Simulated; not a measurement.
## HgPt under changes of volume

One of the cells (16.881 Å³/atom); the others are scaled copies at fixed shape and fractional positions:

```xyz
2
Lattice="2.9710 0.0000 0.0000 0.0000 2.9710 0.0000 0.0000 0.0000 3.8250" Properties=species:S:1:pos:R:3 pbc="T T T"
Hg    0.0000    0.0000    0.0000
Pt    1.4855    1.4855    1.9125
```

* Program: an electronic-structure code
* Functional: PBE
* Potentials or basis: built-in PAW
* Cutoff: 420 eV (not typed: the program's choice for these potentials)
* k mesh: 9 × 9 × 7
* Occupations: fermi-dirac, width 0.05 eV
* Spin: no spin polarisation

| volume (Å³/atom) | energy over the lowest point (meV/atom) | pressure (GPa) |
| --- | --- | --- |
| 15.868 | ? | ? |
| 16.206 | 110.73 | 21.7 |
| 16.544 | 70.59 | 16.6 |
| 16.881 | 40.56 | 12.1 |
| 17.219 | 19.46 | 8.1 |
| 17.557 | 6.25 | 4.6 |
| 17.894 | 0.00 | 1.5 |

**Question.** What does the run at 15.868 Å³/atom give?

**Answer.** Energy over the lowest point 162.31 meV/atom; pressure 27.4 GPa.

Worked out: A Birch-Murnaghan fit of order 3 (a polynomial in V^(-2/3)) to the other rows has its minimum at 18.07 Å³/atom, just outside them, with B0 = V·E''(V) = 147 GPa and B' = 5.7 at fixed shape and positions, which overstates the stiffness. It gives 162.38 meV/atom at 15.868 Å³/atom, against the run's 162.31, and -dE/dV = 27.4 GPa, against 27.4.

Energies are extrapolated to zero smearing.

Time and hardware: 7 timed runs behind this (PBE single point; inputs of 2 atoms) needed 1.3 to 2.8 s of wall time each (median 1.7 s), on 2 threads of Intel Xeon at 2.7 GHz. Launch command: `dft run input.yaml --threads 2 --pin off --max-ram 5120MiB --backend cpu --events-out ev --progress --plain --runs-dir out`. The hosts were shared, and the program was a development build.
